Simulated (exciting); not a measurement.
A run of exciting sodium is set up as follows.

File input.xml:

```xml
<input>
  <title>TlBi2</title>
  <structure speciespath="./" tshift="false">
    <crystal scale="1">
      <basevect>10.787812447665 0.000000000000 0.000000000000</basevect>
      <basevect>-5.393906223832 9.342519630926 0.000000000000</basevect>
      <basevect>0.000000000000 0.000000000000 6.413268580120</basevect>
    </crystal>
    <species speciesfile="Bi.xml" rmt="2.3">
      <atom coord="0.333333333300 0.666666666700 0.500000000000"/>
      <atom coord="0.666666666700 0.333333333300 0.500000000000"/>
    </species>
    <species speciesfile="Tl.xml" rmt="2.3">
      <atom coord="0.000000000000 0.000000000000 0.000000000000"/>
    </species>
  </structure>
  <groundstate do="fromscratch" ngridk="6 6 8" rgkmax="9" gmaxvr="14" lmaxapw="10" lmaxmat="10" lmaxvr="8" xctype="GGA_PBE" stype="Fermi Dirac" swidth="0.00183747" nempty="12" ValenceRelativity="iora*" epsengy="1e-05" epspot="1e-05" maxscl="60" outputlevel="low"/>
  <properties>
    <bandstructure>
      <plot1d>
        <path steps="80">
          <point coord="0 0 0" label="G"/>
          <point coord="0.5 0 0" label="M"/>
          <point coord="0.3333333333 0.3333333333 0" label="K"/>
          <point coord="0 0 0" label="G"/>
          <point coord="0 0 0.5" label="A"/>
          <point coord="0.5 0 0.5" label="L"/>
          <point coord="0.3333333333 0.3333333333 0.5" label="H"/>
          <point coord="0 0 0.5" label="A" breakafter="true"/>
          <point coord="0.5 0 0.5" label="L"/>
          <point coord="0.5 0 0" label="M" breakafter="true"/>
          <point coord="0.3333333333 0.3333333333 0" label="K"/>
          <point coord="0.3333333333 0.3333333333 0.5" label="H"/>
        </path>
      </plot1d>
    </bandstructure>
  </properties>
</input>
```

Potentials or basis: all-electron LAPW+lo, shipped species files, valence relativity iora*.

Run with:

```bash
$ OMP_NUM_THREADS=1 exciting_smp
```

Estimate the band gap on the k mesh.

none (metal or under the smearing width).

Levels at the corners of the path, in eV from the Fermi level:
```
point  band 23  band 24  band 25  band 26  band 27  band 28
    Γ    -3.27    -1.97    -1.97     2.09     5.21     6.38
    M    -0.64    -0.18     1.73     2.82     3.16     3.26
    K    -1.97    -1.97     2.82     3.56     3.56     4.08
    Γ    -3.27    -1.97    -1.97     2.09     5.21     6.38
    A    -1.87    -1.83    -1.83    -0.40     1.33     1.33
    L    -2.72    -2.57    -2.35     1.19     2.17     2.17
    H    -3.75    -3.75     0.40     0.40     1.16     3.09
    A    -1.87    -1.83    -1.83    -0.40     1.33     1.33
    L    -2.72    -2.57    -2.35     1.19     2.17     2.17
    M    -0.64    -0.18     1.73     2.82     3.16     3.26
    K    -1.97    -1.97     2.82     3.56     3.56     4.08
    H    -3.75    -3.75     0.40     0.40     1.16     3.09
```

Caveat: the log's total energy holds no entropy term; the free energy is that total less TS from the occupations; spin-orbit coupling is left out, which moves the levels of the heavy elements.

The PBE band structure behind this (3 atoms in its input) took 8.6 min of wall time on one thread of Arm Neoverse V1. The host was shared with other jobs.
